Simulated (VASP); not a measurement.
Crystal: RbAu.

```
Rb Au
1.0
     4.19523    0.00000    0.00000
     0.00000    4.19523    0.00000
     0.00000    0.00000    4.19523
Rb Au
1 1
Direct
  0.50000 0.50000 0.50000
  0.00000 0.00000 0.00000
```

| Property | Result |
| --- | --- |
| Program | VASP 6.6.1 |
| Task | relaxation of cell and atoms |
| Functional | PBE |
| Dispersion | D3(BJ) |
| Potentials or basis | VASP PAW PBE potentials, release 64 (Rb_sv, Au) |
| Cutoff | 600 eV |
| k mesh | 10 × 10 × 10 |
| Occupations | gaussian, width 0.01 eV |
| Spin | no spin polarisation |

At the start: pressure -1.1 GPa; volume 36.92 Å³/atom.

Task: Where does the relaxation end?

Result: Over 4 steps the energy falls by 12.5 meV/atom and the volume is 33.69 Å³/atom (-8.7 %); space group Pm-3m (No. 221, to 0.05 Å).

The path:
```tsv
step	energy change (eV)	largest force (eV/Å)	pressure (GPa)	volume (Å³)
1	0.0000	0.0000	-1.14	73.84
2	-0.0164	0.0000	-0.72	71.06
3	-0.0249	0.0000	-0.09	67.82
4	-0.0250	0.0000	0.01	67.39
```

Final structure:
```yaml
crystal:
  lattice:
    - [4.06936, 0.00000, 0.00000]
    - [0.00000, 4.06936, 0.00000]
    - [0.00000, 0.00000, 4.06936]
  atoms:
    - { symbol: Rb, position: [0.50000, 0.50000, 0.50000] }
    - { symbol: Au, position: [0.00000, 0.00000, 0.00000] }
```

Time and hardware: the PBE+D3(BJ) cell relaxation behind this (2 atoms in its input) took 2.1 min (wall time) on one MPI rank of Intel Xeon Platinum 8488C (Sapphire Rapids). Command: `mpirun -np 1 vasp_std > vasp.out`. The host was shared with other jobs.
